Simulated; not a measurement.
**NbRh: band structure with PBEsol**

NbRh:

```
Rh Nb
1.0
     2.84200    0.00000    0.00000
     0.00000    2.84200    0.00000
     0.00000    0.00000    3.80900
Rh Nb
1 1
Direct
  0.50000 0.50000 0.50000
  0.00000 0.00000 0.00000
```

```
Program             : unnamed code
Task                : band structure
Functional          : PBEsol
Potentials or basis : all-electron LAPW, scalar-relativistic
Cutoff              : 247 eV (chosen from the basis error)
Basis error allowed : 0.001 eV/atom
k mesh              : 7 × 7 × 5
Occupations         : fermi-dirac, width 0.05 eV
Spin                : no spin polarisation
```

```yaml
Pressure: -0.5 GPa
Band_gap_along_the_path: none (metal or under the smearing width)
```

Stress tensor (GPa, compression positive):
```
 0.16  0.00  0.00
 0.00  0.16  0.00
 0.00  0.00 -1.78
```

Levels at the corners of the path, in eV from the Fermi level:
```csv
point,band 25,band 26,band 27,band 28,band 29,band 30,band 31,band 32
Γ,-2.35,-2.35,-0.99,-0.73,1.12,4.12,4.12,4.35
X,-3.05,-1.85,-1.67,-1.52,-1.39,1.16,2.52,2.76
M,-5.00,0.51,1.30,3.30,3.30,3.65,3.65,3.83
Γ,-2.35,-2.35,-0.99,-0.73,1.12,4.12,4.12,4.35
Z,-2.53,-1.62,-1.62,-1.59,-0.56,1.24,1.86,1.86
R,-2.51,-2.48,-0.48,0.96,1.01,1.52,3.14,4.11
A,-3.27,-2.00,-2.00,-1.42,0.52,2.69,6.00,8.53
Z,-2.53,-1.62,-1.62,-1.59,-0.56,1.24,1.86,1.86
```

Wall time 12 s on 1 thread of Intel(R) Xeon(R) 6975P-C (Granite Rapids) (shared host), peak memory 0.36 GiB.

Caveat: the k mesh is thin for a metal, which can move the energy by tens of meV per atom.
